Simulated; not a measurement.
# HfBrN: a Hf atom hops into a vacancy

Aim: the barrier for Hf10 to jump 3.56 Å into the empty Hf site beside it, in a 2×2×1 supercell of HfBrN with one Hf atom removed. The band relaxes its own ends first.

Program: an electronic-structure code. Level of theory: DFT PBE, plane waves, PAW, scalar-relativistic, no spin polarisation. These are calculated values, not measurements.

## 1. Starting point

The cell holds 23 atoms (Br8Hf7N8): a = 8.295 Å, b = 7.176 Å, c = 8.709 Å, α = 90.00°, β = 90.00°, γ = 90.00°.

The empty site lies at (1.02, 9.84, 0.89) Å, and Hf10 starts at (1.00, 6.29, 0.84) Å. All atoms were shaken by about 0.02 Å to break the symmetry.

The coordinates stand in the first input below.

## 2. The band

crystal.atoms is the first end and neb.final_atoms the second, which differs in Hf10 alone.

File input.yaml:

```yaml
crystal:
  lattice:
    - [8.295282, 0.0, 0.0]
    - [0.0, 7.175676, 0.0]
    - [0.0, 0.0, 8.709391]
  atoms:
    - { symbol: Br, position: [0.12465361, 0.12211098, 0.33651745] }
    - { symbol: Br, position: [0.37573606, 0.37505216, 0.66360487] }
    - { symbol: "N", position: [0.125185, 0.11938191, 0.96083656] }
    - { symbol: "N", position: [0.37679766, 0.37785319, 0.04296358] }
    - { symbol: Hf, position: [0.37537173, 0.12351856, 0.90320875] }
    - { symbol: Br, position: [0.12421992, 0.63021323, 0.33638195] }
    - { symbol: Br, position: [0.37456636, 0.87469163, 0.65775487] }
    - { symbol: "N", position: [0.12656796, 0.62307487, 0.96285856] }
    - { symbol: "N", position: [0.37475607, 0.87298769, 0.04354005] }
    - { symbol: Hf, position: [0.12064455, 0.87655826, 0.09699337] }
    - { symbol: Hf, position: [0.37248657, 0.63001862, 0.90306321] }
    - { symbol: Br, position: [0.6229393, 0.12215188, 0.33461764] }
    - { symbol: Br, position: [0.88121583, 0.37364219, 0.65961767] }
    - { symbol: "N", position: [0.6268531, 0.12967028, 0.96058986] }
    - { symbol: "N", position: [0.87664756, 0.37746542, 0.04437047] }
    - { symbol: Hf, position: [0.62257401, 0.37347699, 0.10061916] }
    - { symbol: Hf, position: [0.88272829, 0.1315518, 0.90107694] }
    - { symbol: Br, position: [0.62457217, 0.62595621, 0.34259092] }
    - { symbol: Br, position: [0.87583006, 0.88274528, 0.65614751] }
    - { symbol: "N", position: [0.62726448, 0.62897822, 0.9586303] }
    - { symbol: "N", position: [0.8754476, 0.8717551, 0.0378038] }
    - { symbol: Hf, position: [0.62860292, 0.8716875, 0.09785521] }
    - { symbol: Hf, position: [0.87929066, 0.62429983, 0.8996841] }
kpoints:
  mp_grid: { grid: [2, 2, 2] }
magnetization:
  spin_polarized: false
scf:
  occupations: { method: cold, width: 0.15 }
hamiltonian:
  pseudopotentials: { kind: paw }
  xc: pbe
basis:
  ecutwfc: 420
neb:
  images: 3
  relax_end_points: true
  climbing: true
  f_tol: 0.1
  max_iterations: 40
  order_check: false
  final_atoms:
    - { symbol: Br, position: [0.12465361, 0.12211098, 0.33651745] }
    - { symbol: Br, position: [0.37573606, 0.37505216, 0.66360487] }
    - { symbol: "N", position: [0.125185, 0.11938191, 0.96083656] }
    - { symbol: "N", position: [0.37679766, 0.37785319, 0.04296358] }
    - { symbol: Hf, position: [0.37537173, 0.12351856, 0.90320875] }
    - { symbol: Br, position: [0.12421992, 0.63021323, 0.33638195] }
    - { symbol: Br, position: [0.37456636, 0.87469163, 0.65775487] }
    - { symbol: "N", position: [0.12656796, 0.62307487, 0.96285856] }
    - { symbol: "N", position: [0.37475607, 0.87298769, 0.04354005] }
    - { symbol: Hf, position: [0.12339063, 1.37198553, 0.1020967] }
    - { symbol: Hf, position: [0.37248657, 0.63001862, 0.90306321] }
    - { symbol: Br, position: [0.6229393, 0.12215188, 0.33461764] }
    - { symbol: Br, position: [0.88121583, 0.37364219, 0.65961767] }
    - { symbol: "N", position: [0.6268531, 0.12967028, 0.96058986] }
    - { symbol: "N", position: [0.87664756, 0.37746542, 0.04437047] }
    - { symbol: Hf, position: [0.62257401, 0.37347699, 0.10061916] }
    - { symbol: Hf, position: [0.88272829, 0.1315518, 0.90107694] }
    - { symbol: Br, position: [0.62457217, 0.62595621, 0.34259092] }
    - { symbol: Br, position: [0.87583006, 0.88274528, 0.65614751] }
    - { symbol: "N", position: [0.62726448, 0.62897822, 0.9586303] }
    - { symbol: "N", position: [0.8754476, 0.8717551, 0.0378038] }
    - { symbol: Hf, position: [0.62860292, 0.8716875, 0.09785521] }
    - { symbol: Hf, position: [0.87929066, 0.62429983, 0.8996841] }
```

On the command line:

```bash
dft run input.yaml --threads 4 --pin off --max-ram 8192MiB --backend cpu --events-out ev --progress --plain --runs-dir out
```

What it wrote:

```text
Warning: neb: disabling space-group detection — the band's intermediate images generally break the endpoint symmetry, so no spatial operation reduces the k-mesh or symmetrises the density, except that a semilocal band can use its path's symmetry ahead of convergence; time reversal is kept, so that k and −k are solved as one point where they differ and the mesh holds both, and exact exchange and, on two spinor components, a DFT+U term hold to it where the run has them: on two components no moment then forms, and a state that bears one, which a typed moment (crystal.atoms[].spin; refused beside efield: under a hybrid functional) reaches, can lie lower, under hf by electronvolts; crystal.symmetry.detect: false (a key that needs symmetry detection or time reversal refuses this as the deck is read) with time_reversal: false beside it drops time reversal too
Warning: RAYON_NUM_THREADS=4 ignored (pool sized by the plan → 4); use --threads N
Engine: dft, x86_64-unknown-linux-gnu
Pseudopotentials: kind: paw
Pseudopotential: Br, paw, valence charge 7, recommended cutoff 420 eV (normal), Br.paw
Pseudopotential: N, paw, valence charge 5, recommended cutoff 420 eV (normal), N.paw
Pseudopotential: Hf, paw, valence charge 26, recommended cutoff 420 eV (normal), Hf.paw
Functional definition: PBE
  parameter kappa = 0.804
  parameter beta = 0.06672455060314922
  exchange = pbe_x(kappa = kappa, mu = beta*pi^2/3)
  correlation = pbe_c(beta = beta)
parallel-image band execution: 3 concurrent image workers
NEB image 0
Crystal: 23 atoms, lattice volume = 518.420 Å³
Basis set: ecut = 420 eV, 10125 PW (Γ), exchange–correlation on 120×96×120 points (8 copies of the dense FFT grid, shifted against one another)
Bands: 167, of which v1, the nominal top of the filled ones, is band 139 counted from 1 (138 counted from 0)
Symmetry: 1 space group operations
k-points: 8
Non-local potential: Br, projectors of the file, l = 0: 2, l = 1: 2, l = 2: 2
Non-local potential: N, projectors of the file, l = 0: 2, l = 1: 2, l = 2: 1
Non-local potential: Hf, projectors of the file, l = 0: 3, l = 1: 2, l = 2: 2, l = 3: 3
PAW form: soft (Blöchl's): semilocal exchange-correlation on the pseudo side does not see the compensation charge
PAW one-centre angular grid: Br, 110 points (default); XC on 64 Gauss nodes
PAW one-centre angular grid: N, 110 points (default); XC on 64 Gauss nodes
PAW one-centre angular grid: Hf, 590 points (default); XC on 64 Gauss nodes
Initial density: superposition of atomic densities (neutral atoms: chi_scale 0, normalization atom), corrected by the library's trained network
Initial wavefunctions: pseudopotential atomic-orbital guess
Functional: x = pbe(κ = 0.804, μ = 0.2195149727645171), c = pbe(β = 0.06672455060314922)
SCF iter   1: F=—  HF=-135414.223333 eV  |F-HF|=—  |Δ(HF+E_count)|=         —  Δρ=9.95e-3  dr2=1.03e0  ethr=1.77e-3  ⟨swp⟩=5.6  Hψ=4941  notcnv=0  defer=50
preconditioner: auto → LDOS  [metal: Δε(μ)=0.029 eV  Ē_g=12.127 eV  σ=0.150 eV  W_gap=0.13  n_scr=144 (ndim 8)  ℏωp=24.3 eV  f_vac=0.162  D(μ)=12.40/eV (n_scr^D=80)  β→1.0]
SCF iter   2: F=—  HF=-135414.112181 eV  |F-HF|=—  |Δ(HF+E_count)|=   1.11e-1  S|Δr|=    0.00e0  Δρ=4.60e-3  dr2=1.82e-1  ethr=3.71e-4  ⟨swp⟩=1.8  Hψ=1615  notcnv=0  defer=85
SCF iter   3: F=—  HF=-135414.110158 eV  |F-HF|=—  |Δ(HF+E_count)|=   2.02e-3  S|Δr|=    0.00e0  Δρ=2.48e-3  dr2=6.28e-2  ethr=6.55e-5  ⟨swp⟩=2.0  Hψ=1985  notcnv=0  defer=85
SCF iter   4: F=—  HF=-135414.105292 eV  |F-HF|=—  |Δ(HF+E_count)|=   4.87e-3  S|Δr|=    0.00e0  Δρ=1.42e-3  dr2=1.82e-2  ethr=2.26e-5  ⟨swp⟩=2.0  Hψ=1981  notcnv=0  defer=85
SCF iter   5: F=—  HF=-135414.104088 eV  |F-HF|=—  |Δ(HF+E_count)|=   1.20e-3  S|Δr|=    0.00e0  Δρ=7.42e-4  dr2=5.95e-3  ethr=6.55e-6  ⟨swp⟩=2.0  Hψ=1550  notcnv=0  defer=85
SCF iter   6: F=—  HF=-135414.103764 eV  |F-HF|=—  |Δ(HF+E_count)|=   3.24e-4  S|Δr|=    0.00e0  Δρ=3.88e-4  dr2=1.53e-3  ethr=2.14e-6  ⟨swp⟩=2.0  Hψ=1834  notcnv=0  defer=85
[... 76 lines left out ...]
[... 2 lines left out ...]
NEB iter  15: max|band force component| = 1.248e0 eV/Å  barrier→ = 0.8687 eV  barrier← = 0.8688 eV  Δτ_max = 0.2000 Å  (38 SCF iters)
[... 4 lines left out ...]
NEB iter  40: max|band force component| = 3.641e-1 eV/Å  barrier→ = 1.7383 eV  barrier← = 1.7384 eV  CI = image 3  Δτ_max = 0.0536 Å  (36 SCF iters)
Step failed. What follows is not a result of the run: it is the report of the last solve that finished, which converged after 11 SCF iterations.
Free energy (F): -135413.085641 eV
Harris-Foulkes:  -135413.085641 eV  (|F-HF|=4.63e-8)
Internal energy: -135413.089493 eV  (E = F + TS)
E sigma→0 (E₀):  -135413.086925 eV
Entropy (-TS):   0.003852 eV (0.167 meV/atom)
Fermi energy:    7.228675 eV
Step filling:    the computed levels leave a gap of 0.0921 eV = 0.6 smearing widths at the electron count; against every level under it full and every level over it empty, smearing changes F+E_penalty+E_count by +2.242 meV and its σ→0 estimate by +0.958 meV
--- Per-component energies (eV) ---
  E_band       = -1887.627057
  E_kinetic    = 5046.680651
  E_local      = -78361.175193  (includes V_loc(G=0)·N_el)
  E_nonlocal   = -7773.214024
  E_hartree    = 36383.545897
  E_xc         = -4688.580230
  E_vxc        = -3291.557974  (∫ρ·V_xc dr)
  E_paw        = -67480.524375  (= ΣΔE_a)
  E_vpaw       = 9724.548949  (= ΣTr[D̂ρ^β])
  E_aug_tail   = 0.000734  (compensation charges beyond the density's cutoff)
  E_ewald      = -18539.822951
  E_smearing   = 0.003852  (= −TS)
  E_closure    = 0.000000  (closes the sum)
  Σ components = -135413.085641   (vs F -135413.085641, Δ=0.00e0)
--- Forces (eV/Å), atoms counted from 1 ---
  atom   1  Br     0.01912846     0.10977262    -0.05377351
  atom   2  Br    -0.00804462     0.01853005    -0.06876441
  atom   3  N     -0.03925609     0.05266172     0.07729918
  atom   4  N     -0.00381701     0.01560298     0.08626839
  atom   5  Hf     0.00062117     0.03101529     0.01711317
  atom   6  Br    -0.07093958    -0.04561189    -0.43987945
  atom   7  Br    -0.00922335    -0.01282730     0.03925041
  atom   8  N     -0.06484860    -0.07663579     0.28286166
  atom   9  N      0.04265133    -0.05306696    -0.00446961
  atom  10  Hf     0.00050544    -0.16993834     0.04100699
  atom  11  Hf    -0.07556621    -0.07369268    -0.02585206
  atom  12  Br     0.07401886     0.01790962     0.14272985
  atom  13  Br    -0.00817677    -0.01669863     0.03408135
  atom  14  N     -0.00909570     0.06794793    -0.00850257
  atom  15  N      0.08078772     0.11047518     0.00025020
  atom  16  Hf    -0.10977283    -0.02845285    -0.05084335
  atom  17  Hf     0.02415902    -0.04710174    -0.01982884
  atom  18  Br    -0.00056837    -0.01287275    -0.05225088
  atom  19  Br     0.01506349     0.04085212     0.09665522
  atom  20  N      0.00661311     0.01861698     0.00985876
  atom  21  N      0.02233492    -0.03912723    -0.06600534
  atom  22  Hf     0.08874151     0.03668833    -0.02513787
  atom  23  Hf     0.02470938     0.05601153    -0.01266448
  max |Σ_I F_I| component: 5.97e-4 eV/Å
--- Band table (eV; the first three rows and the last of 8) ---
[... 4 lines left out ...]
End of that report.
this run last wrote the band of iteration 40 to <dir>
Error: NEB band did not converge after 40 iterations: max|band force component| = 3.64e-1 eV/Å (threshold 1.0e-1); raise `neb.max_iterations` in a new run, which can start from the last band evaluated (`neb.initial_path`, with `crystal.atoms` and `neb.final_atoms` set to its first and last images), add images, or start from endpoints closer to local minima. Where this run's directory can be resumed (`checkpoint.write`), a resume goes on for up to `neb.max_iterations` more; to start a new run from the last band, take its images' positions from the `neb_iteration` event of iteration 40 (`data.images[].positions_ang`), in the event stream of the run that computed that iteration (not this run's, if it was resumed behind it). With `checkpoint.write`, `steps/00-neb/state/checkpoint.json` in the run directory holds the last saved band, under `neb.evaluated.images[].positions_ang` (a band under a hybrid functional on support functions is neither saved nor resumed: `neb.initial_path` says where its path is): check the last entry of `neb.iterations` there, which is earlier than 40 if that iteration was not saved or its write failed. If the band's step has no `state` directory and holds `state.next`, a write was cut short, and the file is under `state.next` instead (behind a loss of power it can be under `state.prev`)
this run wrote the band of iteration 40 to <dir> as well, whether or not its events were kept: a new run's `neb.initial_path` can list its `images[].positions_ang`
a run's events are kept only if it was started with --events-out <file>, and are in that file
```

Run time: 22 min. Hardware: 4 threads of Intel Xeon 6975P-C (Granite Rapids), shared host; peak memory 3.4 GiB.

## 3. What the band shows

The run ended unconverged after 40 band iterations. The table shows its last band, which is no minimum-energy path. The 3 inner images lie between the fixed ends 0 and 4. Energy is taken from image 0, and the path length is the program's own coordinate along the band.

| image | path (Å) | energy (eV) | Hf10 x y z (Å) | band force (eV/Å) |
| --- | --- | --- | --- | --- |
| 0 | 0.000 | 0.0000 | 1.04 6.28 0.85 | - |
| 1 | 1.850 | -0.2170 | 1.09 6.56 0.90 | 0.164 |
| 2 | 3.701 | 0.0151 | 0.88 6.95 1.04 | 0.088 |
| 3* | 5.551 | 1.7383 | 0.25 8.60 1.30 | 0.364 |
| 4 | 7.948 | -0.0001 | 1.05 9.87 0.85 | - |

The star marks the climbing image.

image, energy (eV) and a bar:
```
        0      0.000 ###
        1     -0.217 
        2      0.015 ####
        3      1.738 ##############################
        4      0.000 ###
```

How the highest energy settled:

```
iteration  highest image above image 0 (eV)  largest band force (eV/Å)
        1                           18.7359                     51.452
        4                            4.8065                      3.256
        7                            3.1492                      1.859
       10                            2.7044                      0.539
       13                            1.2737                      1.974
       16                            0.9288                      2.600
       19                            1.5128                      2.640
       22                            2.4578                      2.300
       25                            3.2677                      2.009
       28                            2.9016                      0.813
       31                            2.3086                      1.428
       34                            2.0656                      0.565
       37                            1.8151                      0.426
       40                            1.7383                      0.364
```

Positions of all images (Å):

```xyz
23
Lattice="8.295 0.000 0.000 0.000 7.176 0.000 0.000 0.000 8.709" Properties=species:S:1:pos:R:3 pbc="T T T" image=0 dE=0.0000
Br    1.045    0.629    3.090
Br    3.087    2.695    5.763
N     1.044    0.704    8.216
N     3.180    2.695    0.238
Hf    3.075    0.933    7.866
Br    1.044    4.760    3.090
Br    3.242    6.283    5.804
N     1.044    4.686    8.215
N     3.127    6.283    0.378
Hf    1.044    6.283    0.849
Hf    3.076    4.458    7.866
Br    5.191    0.914    2.932
Br    7.296    2.695    5.763
N     5.192    0.872    8.390
N     7.204    2.695    0.239
Hf    5.192    2.695    0.852
Hf    7.308    0.932    7.866
Br    5.191    4.477    2.933
Br    7.140    6.283    5.805
N     5.192    4.518    8.390
N     7.257    6.283    0.378
Hf    5.192    6.283    0.865
Hf    7.308    4.458    7.866
23
Lattice="8.295 0.000 0.000 0.000 7.176 0.000 0.000 0.000 8.709" Properties=species:S:1:pos:R:3 pbc="T T T" image=1 dE=-0.2170
Br    0.634    0.701    3.011
Br    2.670    2.928    5.768
N     1.094    0.817    8.167
N     3.254    2.763    0.163
Hf    3.119    1.010    7.798
Br    1.191    4.162    2.087
Br    3.584    6.384    5.809
N     1.114    4.506    8.838
N     3.162    6.379    0.313
Hf    1.090    6.561    0.895
Hf    3.191    4.562    7.889
Br    4.631    1.014    2.944
Br    6.869    2.694    5.856
N     5.232    0.952    8.450
N     7.218    2.717    0.308
Hf    5.205    2.731    0.903
Hf    7.322    0.988    7.888
Br    5.372    4.566    2.995
Br    7.689    6.161    5.874
N     5.232    4.584    8.437
N     7.294    6.347    0.375
Hf    5.221    6.380    0.911
Hf    7.290    4.500    7.984
23
Lattice="8.295 0.000 0.000 0.000 7.176 0.000 0.000 0.000 8.709" Properties=species:S:1:pos:R:3 pbc="T T T" image=2 dE=0.0151
Br    1.262    0.676    3.355
Br    3.146    2.791    5.833
N     0.971    1.000    8.209
N     3.187    2.740    0.294
Hf    3.040    1.015    7.858
Br    1.006    4.182    1.975
Br    3.011    6.223    5.876
N     1.009    4.612    8.841
N     3.038    6.436    0.422
Hf    0.885    6.950    1.044
Hf    3.079    4.555    8.021
Br    5.600    0.981    2.880
Br    7.530    2.886    5.753
N     5.158    0.933    8.328
N     7.173    2.730    0.180
Hf    5.191    2.731    0.812
Hf    7.217    1.018    7.706
Br    5.147    4.537    2.923
Br    7.160    6.245    5.761
N     5.185    4.607    8.427
N     7.253    6.468    0.348
Hf    5.157    6.407    0.863
Hf    7.280    4.571    7.963
23
Lattice="8.295 0.000 0.000 0.000 7.176 0.000 0.000 0.000 8.709" Properties=species:S:1:pos:R:3 pbc="T T T" image=3 dE=1.7383
Br    1.365    0.537    3.383
Br    3.153    2.748    5.867
N     0.922    0.923    8.219
N     3.168    2.699    0.317
Hf    2.991    0.926    7.923
Br    1.027    4.177    1.983
Br    3.021    6.210    5.885
N     1.048    4.499    8.810
N     3.193    6.350    0.381
Hf    0.252    8.603    1.297
Hf    3.082    4.557    8.027
Br    5.796    1.004    2.841
Br    7.576    2.916    5.766
N     5.165    0.938    8.272
N     7.219    2.628    0.247
Hf    5.172    2.729    0.789
Hf    7.124    0.919    7.543
Br    5.157    4.545    2.909
Br    7.155    6.180    5.705
N     5.263    4.564    8.426
N     7.309    6.553    0.291
Hf    5.177    6.378    0.800
Hf    7.353    4.599    8.007
23
Lattice="8.295 0.000 0.000 0.000 7.176 0.000 0.000 0.000 8.709" Properties=species:S:1:pos:R:3 pbc="T T T" image=4 dE=-0.0001
Br    1.046    1.166    3.087
Br    3.242    2.694    5.807
N     1.045    1.096    8.219
N     3.129    2.694    0.378
Hf    3.077    0.869    7.868
Br    1.044    4.224    3.087
Br    3.091    6.282    5.765
N     1.045    4.292    8.219
N     3.181    6.281    0.239
Hf    1.045    9.870    0.851
Hf    3.078    4.518    7.867
Br    5.192    0.887    2.936
Br    7.144    2.694    5.807
N     5.193    0.929    8.393
N     7.257    2.694    0.378
Hf    5.193    2.694    0.868
Hf    7.308    0.869    7.867
Br    5.194    4.500    2.937
Br    7.294    6.281    5.765
N     5.193    4.459    8.393
N     7.204    6.282    0.240
Hf    5.192    6.281    0.856
Hf    7.308    4.519    7.868
```

## 4. Outcome

| quantity | value |
| --- | --- |
| relaxation of the ends | 0.720 eV lower, moves up to 0.29 Å; 0.756 eV lower, moves up to 0.34 Å |
| band | not converged after 40 iterations |
| highest image of the last band | 1.74 eV above image 0 (no barrier of the system) |

Without a converged band there is no barrier to report. Its largest force still stood at 0.36 eV/Å, against a threshold of 0.1. The cell of 23 atoms is small, so the barrier is not converged with size.
